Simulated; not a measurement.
**Does relaxation matter for the field gradients of TlF₃?**

Start: a COD entry, atoms as given.

```cif
data_TlF3
_symmetry_space_group_name_H-M 'Pnma'
_symmetry_Int_Tables_number 62
_cell_length_a 5.8250
_cell_length_b 7.0240
_cell_length_c 4.8510
_cell_angle_alpha 90.000
_cell_angle_beta 90.000
_cell_angle_gamma 90.000
loop_
_atom_site_label
_atom_site_type_symbol
_atom_site_symmetry_multiplicity
_atom_site_Wyckoff_symbol
_atom_site_fract_x
_atom_site_fract_y
_atom_site_fract_z
Tl Tl 4 c 0.3694 0.2500 0.0399
F5 F 4 c 0.5380 0.2500 0.6240
F9 F 8 d 0.1690 0.0740 0.3370
```

One atom of each set is listed.

Method: Kohn–Sham DFT, PBE, plane waves and PAW, scalar-relativistic, 420 eV cutoff, Γ-centred 4×3×4 k-points, Fermi–Dirac smearing 0.02 eV.

The largest force at the start is 0.83 eV/Å. Relaxing the ions at fixed cell moves them by 0.064 Å at most (atom 11, F) and 0.055 Å rms.

```json
{"site": "Tl", "moved (Å)": "0.020", "first shell before": "8 F at 2.09–2.49 Å", "first shell after": "8 F at 2.15–2.42 Å", "V_zz before (10²¹ V/m²)": "-18.99", "η before": "0.28"}
{"site": "F5", "moved (Å)": "0.061", "first shell before": "2 Tl at 2.09–2.24 Å, angle 138°", "first shell after": "2 Tl at 2.15–2.21 Å, angle 135°", "V_zz before (10²¹ V/m²)": "14.85", "η before": "0.54"}
{"site": "F9", "moved (Å)": "0.064", "first shell before": "3 Tl at 2.22–2.49 Å", "first shell after": "3 Tl at 2.23–2.42 Å", "V_zz before (10²¹ V/m²)": "-11.17", "η before": "0.38"}
```

(1) What are V_zz and η after the relaxation?

## Answers

(1) 

| site | V_zz after | η after | change of V_zz |
| --- | --- | --- | --- |
| Tl | -14.17 | 0.08 | +4.82 |
| F5 | 14.42 | 0.62 | -0.43 |
| F9 | -11.57 | 0.11 | -0.40 |

The largest change of V_zz is on Tl, from -18.99 to -14.17. In per cent, |V_zz| changes by -25 on Tl, -3 to +4 on F (all sites that start above 0.5). Where |V_zz| stays above 0.1, η moves most on F9, from 0.38 to 0.11.

Spin–orbit coupling is left out, which by the program's warning shifts gradients at and beside Tl by some per cent, and by up to a factor of two.
Before: At this cell the PBE pressure is 9 GPa, so with PBE the cell would grow if it were relaxed.
After: At this cell the PBE pressure is 7 GPa, so with PBE the cell would grow if it were relaxed.

Run times: of two timed runs behind this (inputs of 16 atoms), the shorter needed 10 s of wall time and the longer 32 s, on one thread of AMD EPYC 9R45 (Zen 5). Launch command: `dft run input.yaml --threads 1 --pin off --max-ram 2560MiB --backend cpu --events-out ev --progress --plain --runs-dir out`. The hosts were shared with other jobs. The program was a development build.
